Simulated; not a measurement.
Ge2Mo under changes of volume

One of the cells (15.041 Å³/atom); the others are scaled copies at fixed shape and fractional positions:

```
CELL_PARAMETERS angstrom
-1.66010 1.66010 4.09319
1.66010 -1.66010 4.09319
1.66010 1.66010 -4.09319
ATOMIC_POSITIONS crystal
Mo 0.00000 0.00000 0.00000
Ge 0.33833 0.33833 0.00000
Ge 0.66167 0.66167 0.00000
```

The cell comes from a database or a generator and needn't be the stable form of this composition.

| Item | Value |
| --- | --- |
| Program | unnamed code |
| Functional | r2SCAN |
| Potentials or basis | built-in PAW |
| Cutoff | 500 eV (not typed: the program's choice for these potentials) |
| k mesh | 11 × 11 × 11 |
| Occupations | fermi-dirac, width 0.05 eV |
| Spin | no spin polarisation |

```csv
volume (Å³/atom),energy over the lowest point (meV/atom),pressure (GPa),largest force (eV/Å)
14.138,34.05,12.9,0.212
14.439,?,?,?
14.740,3.47,3.8,0.064
15.041,0.00,0.0,0.001
15.341,3.30,-3.4,0.061
15.642,12.64,-6.4,0.117
15.943,27.36,-9.1,0.170
```

Problem. What does the run at 14.439 Å³/atom give?

Solution. Energy over the lowest point 14.51 meV/atom; pressure 8.1 GPa; largest force 0.135 eV/Å.

Worked out: A Birch-Murnaghan fit of order 3 (a polynomial in V^(-2/3)) to the other rows has its minimum at 15.04 Å³/atom with B0 = V·E''(V) = 180 GPa and B' = 4.7 at fixed shape and positions, which overstates the stiffness. It gives 14.50 meV/atom at 14.439 Å³/atom, against the run's 14.51, and -dE/dV = 8.1 GPa, against 8.1.

Energies are extrapolated to zero smearing.

Caveats: the PAW data sets come from PBE, with cores solved anew for the run's functional, which leaves a small shift of forces and pressure.

Timing: 7 timed runs behind this (r2SCAN single point; inputs of 3 atoms) took 14 to 26 s of wall time each (median 16 s), on 2 threads of AMD EPYC 7R43 (Zen 3). Launch command: `dft run input.yaml --threads 2 --pin off --max-ram 5632MiB --backend cpu --events-out ev --progress --plain --runs-dir out`. The hosts were shared with other jobs. The program was a development build.
